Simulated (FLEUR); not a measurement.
**TaCo3 under changes of volume**

One of the cells (12.358 Å³/atom); the others are scaled copies at fixed shape and fractional positions:

```xyz
4
Lattice="3.6700 0.0000 0.0000 0.0000 3.6700 0.0000 0.0000 0.0000 3.6700" Properties=species:S:1:pos:R:3 pbc="T T T"
Ta    0.0000    0.0000    0.0000
Co    1.8350    1.8350    0.0000
Co    1.8350    0.0000    1.8350
Co    0.0000    1.8350    1.8350
```

* Program: FLEUR MaX-R8.1 (later development tree)
* Functional: r2SCAN
* Potentials or basis: all-electron
* Basis: FLAPW
* Kmax: 4.97 1/bohr
* k mesh: 7 × 7 × 7
* Occupations: fermi-dirac, width 0.05 eV
* Spin: collinear spin, ferromagnetic start
* Starting moments: [0.0, 2.0, 2.0, 2.0] μB

```csv
volume (Å³/atom),energy over the lowest point (meV/atom),moment (μB per cell)
11.616,?,?
11.863,0.00,1.80
12.358,15.76,1.82
12.852,56.84,1.83
13.099,84.93,1.84
```

**Question.** What does the run at 11.616 Å³/atom give?

**Answer.** Energy over the lowest point 3.67 meV/atom; moment 1.79 μB per cell.

Worked out: A Birch-Murnaghan fit of order 2 (a polynomial in V^(-2/3)) to the other rows has its minimum at 11.84 Å³/atom, just outside them, with B0 = V·E''(V) = 241 GPa. It gives 3.20 meV/atom at 11.616 Å³/atom, against the run's 3.67. A straight line through the other rows of the moment, of slope 0.0309 μB per Å³/atom, extrapolates to 1.79 μB, against the run's 1.79.

Energies are extrapolated to zero smearing.

Caveats: the meta-GGA is that of a development version, with a GGA for the radial functions and cores and without core tails.

Cost: 5 timed runs behind this (r2SCAN equation of state; inputs of 4 atoms) took 5.8 to 7.1 min of wall time each (median 6.1 min), on one thread of Arm Neoverse V2. Launch command: `inpgen -f crystal.txt -profile fastHighL; fleur_MPI`. The hosts were shared, so the times are rough.
